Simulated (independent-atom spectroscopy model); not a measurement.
Simulated microprobe data: single-scattering Monte Carlo (8000 tracks, Dirac elastic cross sections, Joy-Luo stopping), k-ratios against notional pure-element standards, absorption on the way out, no fluorescence or Coster-Kronig feeding. H to Be give no line.

Task: At 25 keV and take-off angle 40° a compound of density 4.066 g/cm³ gives the k-ratios Mn Kα 0.276, P Kα 0.582. It holds only these elements. What is its simplest formula?

Result: The composition follows by iterating the matrix correction: MnP₄, with mass fractions Mn 30.7 %, P 69.3 %. The matrix corrections, mass fraction over k-ratio, are Mn 1.11, P 1.19; the escaping fractions of the generated X-rays are Mn 0.92, P 0.67.

Run: 1.2 s of CPU time on 1 thread of Intel(R) Xeon(R) Processor @ 2.60GHz (shared host), peak memory 0.87 GiB. The time includes the standards where they had not yet been cached.
